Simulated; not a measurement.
**SrAg5 (P6/mmm): electronic heat capacity and spin susceptibility from the density of states**

Computed with DFT PBEsol, scalar-relativistic, plane waves, PAW.

Plane waves to 420 eV, a k mesh through Γ of 6×6×8 on the computed 6-atom cell and Gaussian smearing (0.10 eV); no spin polarisation.

Relaxed cell: P6/mmm, a = 5.601 Å, b = 5.601 Å, c = 4.598 Å, α = 90.00°, β = 90.00°, γ = 120.00°, 6 atoms in the primitive cell. Whether it is the stable form of this composition wasn't checked.

The density of states at the Fermi level is 2.203 states/eV in the cell of 6 atoms (1 formula unit; both spins, tetrahedra on a 9×9×12 mesh). Averaged over bins of 0.1 eV the density runs from 1.8 to 2.7 states/eV within 0.2 eV of the Fermi level, so the figure hangs on the exact place of that level.

Q: What Sommerfeld coefficient and Pauli susceptibility does this give?

A: Per formula unit N(E_F) = 2.203 states/eV. γ = (π²/3) k_B² N(E_F) N_A = 2.357 mJ/(mol K²) per state/eV, so γ = 5.2 mJ/(mol K²), a mole of formula units. χ_P = μ_B² N(E_F) N_A = 3.23×10⁻⁵ emu/mol per state/eV gives 7.1×10⁻⁵ emu/mol. This is the bare band result: a measured γ of the same phase is as a rule larger by a factor 1 + λ from phonons and spin fluctuations, the spin part of χ is larger by the Stoner factor, and a measured χ also holds orbital and core terms. N(E_F) at one energy is sensitive to the mesh where the density of states has sharp peaks.

Cost: 1 run of about 1.7 core-minutes, on Arm Neoverse V1 (shared hosts).